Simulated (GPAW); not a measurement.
A run of GPAW 26.7.0:

Contents of run.py:

```python
from ase.dft.bandgap import bandgap
from ase.io import read, write
from ase.units import GPa
from gpaw import GPAW, PW, setup_paths

setup_paths.insert(0, '.')

atoms = read('LiO.cif')

calc = GPAW(mode=PW(600),
            xc='LDA',
            kpts={'size': (8, 8, 10), 'gamma': True},
            occupations={'name': 'fermi-dirac', 'width': 0.05},
            setups={'Li': 'jth', 'O': 'jth'},
            nbands=-8,
            maxiter=120,
            txt='gpaw.txt')
atoms.calc = calc
energy = atoms.get_potential_energy()
forces = atoms.get_forces()
stress = atoms.get_stress()
calc.write('gs.gpw')
write('result.traj', atoms)
print(f'Energy: {energy:.6f} eV')
print('Forces (eV/A):')
print(forces.round(4))
print('Stress (GPa):', (stress / GPa).round(3))
print('Fermi level:', round(calc.get_fermi_level(), 4), 'eV')
print(f'Gap: {bandgap(calc)[0]:.4f} eV, direct: {bandgap(calc, direct=True)[0]:.4f} eV')
```

File LiO.cif:

```cif
data_LiO
_cell_length_a 2.67160600
_cell_length_b 2.67160600
_cell_length_c 2.13188200
_cell_angle_alpha 90.00000000
_cell_angle_beta 90.00000000
_cell_angle_gamma 90.00000000
_space_group_name_H-M_alt 'P1'
_space_group_name_Hall 'P 1'
_space_group_IT_number 1
loop_
_space_group_symop_operation_xyz
'x,y,z'
loop_
_atom_site_label
_atom_site_type_symbol
_atom_site_symmetry_multiplicity
_atom_site_Wyckoff_symbol
_atom_site_fract_x
_atom_site_fract_y
_atom_site_fract_z
_atom_site_occupancy
O1 O 1 a 0.5000000000 0.5000000000 0.5000000000 1
Li1 Li 1 a 0.0000000000 0.0000000000 0.0000000000 1
```

Potentials or basis: JTH PAW 2.0, LDA, pw.

Launch:

```console
$ OMP_NUM_THREADS=1 python run.py
```

Hardware: 1 thread of Arm Neoverse V1 (shared host).

Task: How long does it take, and how much memory?

Result: Wall time 11 s on 1 thread of Arm Neoverse V1, with other jobs on the host, peak memory 0.13 GiB. Counts: scf iterations 9, plane waves 524, bands 12, k points 90.
